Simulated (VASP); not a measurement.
TiAu:

```
Au Ti
1.0
     2.98648    0.00000    0.00000
    -1.49324    2.58636    0.00000
     0.00000    0.00000    4.55402
Au Ti
1 1
Direct
  0.33333 0.66667 0.50000
  0.00000 0.00000 0.00000
```

Measurements of this composition are mostly on another form, of space group No. 51.

```yaml
Program: VASP 6.6.1
Task: relaxation of cell and atoms
Functional: LDA
Potentials_or_basis: VASP PAW LDA potentials, release 64 (Au, Ti_sv)
Cutoff: 600 eV
k_mesh: 8 × 8 × 6
Occupations: fermi-dirac, width 0.05 eV
Spin: no spin polarisation
```

At the start: pressure -11.1 GPa; volume 17.59 Å³/atom.

Task: Where does the relaxation end?

Result: Over 10 steps the energy falls by 57.3 meV/atom and the volume is 16.07 Å³/atom (-8.6 %); space group P-6m2 (No. 187, to 0.05 Å).

Step by step:
```
step  energy change (eV)  largest force (eV/Å)  pressure (GPa)  volume (Å³)
   1              0.0000                0.0000          -11.07        35.18
   2              0.0717                0.0000           20.33        29.34
   3             -0.1052                0.0000           -0.40        32.44
   4             -0.1053                0.0000           -0.09        32.38
   5             -0.1096                0.0000            0.01        32.29
   6             -0.1142                0.0000            0.64        32.00
   7             -0.1144                0.0000            0.51        32.06
   8             -0.1144                0.0000            0.55        32.04
   9             -0.1137                0.0000           -1.16        32.36
  10             -0.1146                0.0000           -0.01        32.14
```

Final structure:
```
Au Ti
1.0
     2.85890    0.00000    0.00000
    -1.42945    2.47588    0.00000
     0.00000    0.00000    4.54112
Au Ti
1 1
Direct
  0.33333 0.66667 0.50000
  0.00000 0.00000 0.00000
```

The LDA cell relaxation behind this (2 atoms in its input) took 3.8 min on one MPI rank of AMD EPYC 7R43 (Zen 3). Launch command: `mpirun -np 1 vasp_std > vasp.out`. The host was shared with other jobs.
